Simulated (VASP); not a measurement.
Wanted: the native input for a VASP 6.6.1 run.

```yaml
Task: single point
Functional: PBE
Potentials_or_basis: VASP PAW PBE potentials, release 64 (Sr_sv, V_sv, O)
Cutoff: 520 eV
k_mesh: 5 × 5 × 5
Occupations: fermi-dirac, width 0.1 eV
Spin: no spin polarisation
Dipole_correction: no
Further_INCAR_settings: ALGO = Fast; EDIFF = 1e-06; NBANDS = 61
```

The structure of Sr3V2O7 lies in POSCAR:

```
Sr3V2O7
1.0
    0.0000000000      3.8555800000      0.0000000000
    3.8555800000      0.0000000000      0.0000000000
    1.9277900000      1.9277900000    -10.1747550000
Sr V O
3 2 7
Direct
    0.5000000000      0.5000000000      0.0000000000
    0.3158896333      0.3158896333      0.3682207333
    0.6841103667      0.6841103667      0.6317792667
    0.0954628749      0.0954628749      0.8090742502
    0.9045371251      0.9045371251      0.1909257498
    0.0000000000      0.0000000000      0.0000000000
    0.1922531754      0.1922531754      0.6154936492
    0.8077468246      0.8077468246      0.3845063508
    0.5951544945      0.0951544945      0.8096910110
    0.0951544945      0.5951544945      0.8096910110
    0.4048455055      0.9048455055      0.1903089890
    0.9048455055      0.4048455055      0.1903089890
```

One way to write it, as run:

INCAR

```
SYSTEM = Sr3V2O7
  PREC = Accurate
  ENCUT = 520
  EDIFF = 1E-6
  ISMEAR = -1
  SIGMA = 0.1
  LREAL = .FALSE.
  LASPH = .TRUE.
  NELM = 100
  ALGO = Fast
  ISIF = 2
  LWAVE = .FALSE.
  LCHARG = .TRUE.
  GGA = PE
  LELF = .TRUE.
  LVHAR = .TRUE.
  NBANDS = 61
```

KPOINTS

```
regular mesh
0
G
  5 5 5
  0 0 0
```

Potentials or basis: VASP PAW PBE potentials, release 64 (Sr_sv, V_sv, O).

The run is started by

```console
$ cat potpaw_PBE.64/Sr_sv/POTCAR potpaw_PBE.64/V_sv/POTCAR potpaw_PBE.64/O/POTCAR > POTCAR
$ mpirun -np 1 vasp_std > vasp.out
```

It gave:

| Quantity | Value |
| --- | --- |
| Pressure | 0.4 GPa |
| Largest force | 0.045 eV/Å |
| Band gap on the k mesh | none (metal or under the smearing width) |

Caveat: the run has no spin polarisation; semilocal functionals often make such compounds metallic where correlation or magnetic order opens a gap, which also shifts bond lengths.

Run time: 3.7 min on 1 thread of AMD EPYC 9R14 (Zen 4), on a shared host, peak memory 0.3 GiB.
